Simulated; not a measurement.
Convergence of LaP

```
La P
1.0
     0.00000    3.03325    3.03325
     3.03325    0.00000    3.03325
     3.03325    3.03325    0.00000
La P
1 1
Direct
  0.00000 0.00000 0.00000
  0.50000 0.50000 0.50000
```

Atom numbers follow the list: La1, P2.

Conventional cell: a = 6.067 Å, b = 6.067 Å, c = 6.067 Å, α = 90.00°, β = 90.00°, γ = 90.00°. La (atom 1) has 6 P at 3.03 Å as nearest neighbours. P (atom 2) is surrounded by 6 La at 3.03 Å.

The cell is the one relaxed in the Materials Project (mp-2384), not relaxed further here; entries there can be hypothetical.

No spin–orbit coupling, which matters for the heavy atoms here.

All numbers below come from DFT, r2SCAN, PAW with the program's default frozen-core files, scalar-relativistic.

Sampling and basis: a Γ-centred 12×12×12 k mesh, Fermi–Dirac smearing of 0.05 eV, cutoff 500 eV, no spin polarisation; the PAW files were made with PBE, and the program remakes their frozen cores for this functional. One setting is then changed at a time.

```
         k mesh  free energy less the base's (meV/atom)  P (GPa)
12×12×12 (base)                                     0.0     0.18
          4×4×4                                       ?     0.51
          6×6×6                                     3.5        ?
          9×9×9                                     0.4     0.20
       17×17×17                                    -0.1     0.18
```

(1) What belongs in the row "6×6×6", column "P (GPa)"?

(2) Give the missing entry: row "4×4×4", column "free energy less the base's (meV/atom)".

Answers

(1) 0.27.

(2) 22.4.

Time and hardware: 5 timed runs behind this (inputs of 2 atoms) needed 4.8 to 20 s of wall time each (median 7.4 s), on one thread of Arm Neoverse V1 (where recorded). Launch command of the longest: `dft run input.yaml --threads 1 --pin off --max-ram 2048MiB --backend cpu --events-out ev --progress --plain --runs-dir out`. Some hosts were shared, and the program was a development build.
